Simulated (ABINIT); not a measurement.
**LaSe in ABINIT: convergence with cutoff**

Crystal: LaSe.

```
La Se
1.0
     0.00000    3.03000    3.03000
     3.03000    0.00000    3.03000
     3.03000    3.03000    0.00000
La Se
1 1
Direct
  0.00000 0.00000 0.00000
  0.50000 0.50000 0.50000
```

* Program: ABINIT 10.8.3 (patched build)
* Task: single point
* Functional: LDA
* Potentials or basis: JTH PAW LDA v2.0
* Cutoff: 218 eV
* k mesh: 8 × 8 × 8
* Occupations: fermi-dirac, width 0.1 eV
* Spin: no spin polarisation

These are the settings of the first run; the series varies cutoff, with any setting tied to it.

Hardware: 1 thread of Arm Neoverse V2, with other jobs on the host.

```tsv
cutoff	energy less the tightest run, at zero smearing (meV/atom)	pressure (GPa)	SCF cycles	CPU time (s)	peak memory (GiB)
8 Ha	53.76	-	10	7.6	0.11
10 Ha	13.85	-3.19	10	8.6	0.11
12 Ha	4.78	-2.94	10	11	0.12
14 Ha	3.59	-2.89	10	14	0.13
17 Ha	2.22	-2.92	10	17	0.14
20 Ha	0.99	-2.90	11	26	0.15
23 Ha	0.51	-2.89	9	24	0.15
27 Ha	0.26	-2.89	10	34	0.17
32 Ha	0.00	-2.89	13	59	0.19
```

Against the tightest run, the energy stays within 1 meV/atom from 20 Ha on; the pressure stays within 0.1 GPa from 12 Ha on. The tightest run that finished is the yardstick and may itself not be fully converged.

Spin-orbit coupling is left out, which matters for the levels of La.
